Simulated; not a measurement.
# GaN: a shear that moves c along a

The task here is to estimate one member of a computed series from the others.

Program: an electronic-structure code. Level of theory: DFT PBE, scalar-relativistic, plane waves, PAW. These are calculated values, not measurements.

2 further runs of the same task are left out: 2 set aside as unsound or not needed.

## The structure to begin with

Symmetry: P6_3mc, No. 186, hexagonal system. Conventional cell: a = 3.218 Å, b = 3.218 Å, c = 5.243 Å, α = 90.00°, β = 90.00°, γ = 120.00°. Ga (site symmetry 3m) has 4 N at 1.97 to 1.98 Å as nearest neighbours. Around N (site symmetry 3m) lie 4 Ga at 1.97 to 1.98 Å.

As a file:

```cif
data_structure
_symmetry_space_group_name_H-M 'P6_3mc'
_symmetry_Int_Tables_number 186
_cell_length_a 3.2184
_cell_length_b 3.2184
_cell_length_c 5.2432
_cell_angle_alpha 90.000
_cell_angle_beta 90.000
_cell_angle_gamma 120.000
_cell_volume 47.03
loop_
_atom_site_label
_atom_site_type_symbol
_atom_site_symmetry_multiplicity
_atom_site_Wyckoff_symbol
_atom_site_fract_x
_atom_site_fract_y
_atom_site_fract_z
_atom_site_occupancy
Ga1 Ga 2 b 0.66667 0.33333 0.49913 1
N1 N 2 b 0.66667 0.33333 0.87587 1
```

It goes back to an entry of the Materials Project.

It is the result of an earlier relaxation at this level (volume 11.76 Å³/atom; gap on the mesh: 1.71 eV).

The unstrained cell comes from an earlier run at this level (4 atoms, E(σ→0) -8335.8376 eV, gap 1.71 eV over the zone).

The first run:

input.yaml reads:

```yaml
crystal:
  lattice:
    - [3.2183708182, 0.0, 0.0]
    - [-1.6091854091, 2.7871908873, 0.0]
    - [0.1048633687, 0.0, 5.2431684352]
  atoms:
    - { symbol: Ga, position: [0.6666666667, 0.3333333333, 0.4991348654] }
    - { symbol: Ga, position: [0.3333333333, 0.6666666667, 0.9991348654] }
    - { symbol: "N", position: [0.6666666667, 0.3333333333, 0.8758651346] }
    - { symbol: "N", position: [0.3333333333, 0.6666666667, 0.3758651346] }
basis:
  ecutwfc: 420
kpoints:
  mp_grid: { grid: [12, 12, 6] }
hamiltonian:
  xc: pbe
scf:
  occupations: { method: gaussian, width: 0.02 }
output:
  forces: true
  stress: true
  eigenvalues: true
relax:
  adjacent_minimum: "off"
  f_tol: 0.008
  max_steps: 40
```

On the command line:

```bash
$ dft run input.yaml --threads 1 --pin off --max-ram 2560MiB --backend cpu --events-out ev --progress --plain --runs-dir out
```

Steps of the session up to this table: The cell strained by +2.0 %; Seeking the band edges at +2.0 %; The cell strained by +4.0 %; Band edges over the zone at +4.0 %; The cell strained by +6.0 %; Seeking the band edges at +6.0 %; At +8.0 %; The gap over the whole zone at +8.0 %; At +12.0 %; The gap over the whole zone at +12.0 %.

One of the session's tables, all rows but one given; the rest of the session is left out.

It belongs to the step «Energy, stress and gap against strain». Lengths are those of the vectors of the cell that was run; stresses in GPa:

| strain (%) | ΔE (meV/atom) | c (Å) |
| --- | --- | --- |
| +0.0 | 0.0 | 5.243 |
| +2.0 | 1.3 | 5.244 |
| +4.0 | 5.2 | 5.247 |
| +6.0 | 11.7 | 5.253 |
| +8.0 | ? | ? |
| +12.0 | 46.1 | 5.281 |

Estimate the missing values for strain (%) = +8.0.

Worked estimate for «ΔE (meV/atom)». A straight line through the neighbours (6.0, 11.7) and (12.0, 46.1) gives 11.7 + (46.1 − 11.7) × (8.0 − 6.0) / (12.0 − 6.0) = 23.2; a parabola fitted to 3 rows on both sides gives 20.7.

The run gave: ΔE (meV/atom): 20.8; c (Å): 5.260. In «ΔE (meV/atom)» the line misses by +2.4 and the parabola by -0.1.

ΔE is over the unstrained cell. Stress in GPa, positive in compression, on the Cartesian axes of the input.

To keep in mind: Warnings in the runs' records: stress scf threshold loose.

Run times: 13 timed runs behind this (inputs of 4 atoms) took 3 to 63 s of wall time each (median 13 s), on one thread of Arm Neoverse V1 or Intel Xeon 6975P-C (Granite Rapids). Of these: PBE single point, 3 s; PBE relaxation (5 runs), 32 to 34 s each; PBE cell relaxation, 63 s. This isn't a like-for-like benchmark. The hosts were shared, so the times are rough. The program was a development build.
